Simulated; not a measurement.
Runs of the program on GdPd3. It takes space group Pm-3m (No. 221, cubic). The conventional cell has a = 4.080 Å, b = 4.080 Å, c = 4.080 Å, α = 90.00°, β = 90.00°, γ = 90.00°. Around Gd (site symmetry m-3m) lie 12 Pd at 2.88 Å. Pd (site symmetry 4/mmm) has 4 Gd at 2.88 Å and 8 Pd at 2.88 Å as nearest neighbours.

```csv
task,level,spin,cell,k mesh,cutoff (eV),points for each segment of the path,atoms under strain,gap on the mesh (eV),pressure (GPa),moment (μB)
band structure,BLYP,"collinear, ferromagnetic start",as given,7 × 7 × 7,420,14,-,none,15.0,7.02
elastic constants,LDA,"collinear, ferromagnetic start",as given,6 × 6 × 6,420,-,relaxed,none,(b),(a)
phonons,PBE,"collinear, ferromagnetic start",as given,6 × 6 × 6,420,-,-,none,-,7.17
relaxation of cell and atoms,r2SCAN+D3(BJ),"collinear, ferromagnetic start",relaxed,7 × 7 × 7,500,-,-,none,0.0,7.06
```

Alike in all rows: potentials or basis built-in PAW; smearing fermi-dirac 0.05 eV.

Task: Fill in the values left out.

Result: (a) 7.16; (b) -5.4.

Caveats: spin-orbit coupling is left out, which moves the levels of the heavy elements; without U or exact exchange the f levels are misplaced, which can shift volumes; the PAW data sets come from PBE, with cores solved anew for the run's functional, which leaves a small shift of forces and pressure (some runs); the cell is more than 3 GPa from zero pressure, which shifts response properties (some runs); elastic constants of metals need much finer meshes, so these are rough (some runs); the magnetic or orbital state may not be the lowest (some runs); the plane-wave basis is chosen anew once the cell has moved, so the energies of steps on either side of that aren't comparable (some runs).

A k mesh can miss the band edges, and the runs leave out spin-orbit coupling on Gd, Pd.

A gap of «none» marks a metal or a gap under the smearing width.

Wall times: BLYP band structure (4 atoms), 25 s; r2SCAN+D3(BJ) cell relaxation (4 atoms), 91 s; LDA elastic-constant run (4 atoms), 91 s; PBE phonon run, 3 min. They ran on 2 threads of Arm Neoverse N1. Launch command: `dft run input.yaml --threads 2 --pin off --max-ram 5120MiB --backend cpu --events-out ev --progress --plain --runs-dir out`. The times give a sense of scale, and aren't a controlled comparison. The hosts were shared, and the program was a development build.
